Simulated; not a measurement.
**InTe: a single-point run**

Wanted: a converged single-point run for InTe, and a check of what comes out. The structure is shown as the input types it.

Method: DFT, PBEsol, all-electron LAPW, scalar-relativistic.

## (1) The starting structure

The structure is cubic, space group Pm-3m (No. 221). Conventional cell: a = 7.275 Å, b = 7.275 Å, c = 7.275 Å, α = 90.00°, β = 90.00°, γ = 90.00°.

Coordinates:

```cif
data_structure
_symmetry_space_group_name_H-M 'P 1'
_symmetry_Int_Tables_number 1
_cell_length_a 7.2749
_cell_length_b 7.2749
_cell_length_c 7.2749
_cell_angle_alpha 90.000
_cell_angle_beta 90.000
_cell_angle_gamma 90.000
_cell_volume 385.02
loop_
_atom_site_label
_atom_site_type_symbol
_atom_site_fract_x
_atom_site_fract_y
_atom_site_fract_z
_atom_site_occupancy
In1 In 0.00000 0.00000 0.00000 1
Te1 Te 0.50000 0.50000 0.50000 1
```

## (2) Input and run

File input.yaml:

```yaml
crystal:
  lattice:
    - [7.27493454, 0.0, 0.0]
    - [0.0, 7.27493454, 0.0]
    - [0.0, 0.0, 7.27493454]
  atoms:
    - { symbol: In, position: [0.0, 0.0, 0.0] }
    - { symbol: Te, position: [0.5, 0.5, 0.5] }
kpoints:
  mp_grid: { grid: [11, 11, 11] }
scf:
  occupations: { method: fermi_dirac, width: 0.05 }
  max_iter: 50
hamiltonian:
  xc: pbesol
  pseudopotentials: { kind: all_electron, lapw: { basis_error: 0.0005 } }
output:
  forces: true
  stress: true
  eigenvalues: true
```

On the command line:

```sh
$ dft run input.yaml --threads 1 --pin off --max-ram 2048MiB --backend cpu --events-out ev --progress --plain --runs-dir out
```

Q: Will this input give a usable result? If not, why, and what should change?

This run ends as converged. That alone doesn't make the input a sound one.

The structure is inflated by the factor 1.89 between bohr and ångström. The shortest distance in the input is 6.30 Å, between atoms 1 (In) and 2 (Te).

Fix: convert the lengths to the unit that the input reads.

Of two timed runs behind this (inputs of 2 atoms), the shorter needed 12 s of wall time and the longer 13 s, on one thread of Arm Neoverse V2. The hosts were shared, and the program was a development build.
